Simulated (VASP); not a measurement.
**InAs: relaxation of cell and atoms with PBEsol**

The system is InAs.

```
CELL_PARAMETERS angstrom
4.31140 0.00000 0.00000
-2.15570 3.73378 0.00000
0.00000 0.00000 7.08879
ATOMIC_POSITIONS crystal
In 0.66667 0.33333 0.50059
In 0.33333 0.66667 0.00059
As 0.66667 0.33333 0.87491
As 0.33333 0.66667 0.37491
```

Measurements of this composition are mostly on another form, of space group No. 216.

```yaml
Program: VASP 6.6.1
Task: relaxation of cell and atoms
Functional: PBEsol
Potentials_or_basis: VASP PAW PBE potentials, release 64 (In_d, As)
Cutoff: 520 eV
k_mesh: 3 × 3 × 2
Occupations: gaussian, width 0.02 eV
Spin: no spin polarisation
Further_INCAR_settings: ALGO = Normal; EDIFF = 1e-07; IBRION = 2; EDIFFG = -0.002; NSW = 80; ISIF = 3
```

| Quantity | Value |
| --- | --- |
| Relaxed volume | 28.79 Å³/atom |
| Relaxed cell | a = 4.347 Å, b = 4.347 Å, c = 7.039 Å, α = 90.00°, β = 90.00°, γ = 120.00° |
| Space group after relaxing (to 0.05 Å) | P6_3mc (No. 186) |
| Energy gained by relaxing | 2.0 meV/atom |
| Ionic steps | 9 |
| Pressure after relaxing | 0.0 GPa |
| Band gap on the k mesh | none (metal or under the smearing width) |

The path:
| step | energy change (eV) | largest force (eV/Å) | pressure (GPa) | volume (Å³) |
| --- | --- | --- | --- | --- |
| 1 | 0.0000 | 0.1369 | 0.48 | 114.11 |
| 2 | -0.0069 | 0.0937 | -0.14 | 115.52 |
| 3 | -0.0078 | 0.0333 | 0.01 | 115.16 |
| 4 | -0.0078 | 0.0370 | 0.00 | 115.18 |
| 5 | -0.0080 | 0.0241 | -0.02 | 115.22 |
| 6 | -0.0081 | 0.0034 | -0.06 | 115.31 |
| 7 | -0.0081 | 0.0007 | -0.05 | 115.30 |
| 8 | -0.0082 | 0.0001 | 0.04 | 115.10 |
| 9 | -0.0082 | 0.0005 | 0.01 | 115.18 |

Final structure:
```yaml
crystal:
  lattice:
    - [4.34677, 0.00000, 0.00000]
    - [-2.17338, 3.76441, 0.00000]
    - [0.00000, 0.00000, 7.03890]
  atoms:
    - { symbol: In, position: [0.66667, 0.33333, 0.50065] }
    - { symbol: In, position: [0.33333, 0.66667, 0.00065] }
    - { symbol: As, position: [0.66667, 0.33333, 0.87485] }
    - { symbol: As, position: [0.33333, 0.66667, 0.37485] }
```

Levels at points of the mesh, in eV from the Fermi level:
```csv
k point,band 16,band 17,band 18,band 19,band 20,band 21
"(0.00, 0.00, 0.00)",-0.46,-0.08,0.00,0.00,0.44,3.60
"(0.00, 0.00, 0.50)",-0.59,-0.59,-0.59,1.04,1.04,4.25
```

It took 51 s on 1 thread of Intel(R) Xeon(R) 6975P-C (Granite Rapids) (shared host), peak memory 0.23 GiB.

Caveat: the k mesh is coarse (spacing up to 0.56 Å⁻¹), so the values aren't converged; the PAW data sets were made with another functional, which shifts forces and pressure a little; this crystal is a semiconductor, whose small gap the functional closes, so the metal is an error of the method.
